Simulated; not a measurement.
# IrB: strain energy, fitted

IrB, P-6m2, a = 3.047 Å, c = 2.713 Å. The structure is a Materials Project entry; whether it is the stable form wasn't checked. The program: PBE, PAW, 420 eV, Γ-centred 15×15×16 mesh on 2 atoms, Gaussian smearing 0.10 eV; no spin polarisation. Series: uniaxial strain along c, with a, b and atoms relaxed; x is the strain in per cent. y is the free energy over the unstrained cell, V0 = 10.903 Å³/atom.

| x (%) | y (meV/atom) |
| --- | --- |
| -4.5 | 53.08 |
| -3.0 | ? |
| -1.5 | 5.40 |
| 0.0 | 0.00 |
| 1.5 | 4.87 |
| 3.0 | 18.26 |
| 4.5 | 38.33 |

Task: Fit y = c2 x² + c3 x³ to the other rows, turn c2 into a modulus, and predict the missing energy.

Result: Least squares on the rows shown. y = 2.2586 x² − 0.080746 x³. In eV per unit strain² c2 is 22.59; this is Young's modulus along the axis (E = ½ Y V0 ε²): 2 × 22.59 × 160.2 / (10.903) = 664 GPa. At x = -3.0 the fit asked for gives 22.51 meV/atom. The run gave 22.57 meV/atom, so the fit is 0.06 meV/atom too low, within the rms miss on the fitted rows (0.06 meV/atom).

Spin–orbit coupling is left out, which can shift energies with elements as heavy as these.

Wall-clock times with 2 atoms in the input, where recorded: PBE single point, 9.9 s; PBE cell relaxation (6 runs), 65 to 70 s each. They ran on one thread (processor not recorded). Each time covers all that its run computed. The program was a development build.
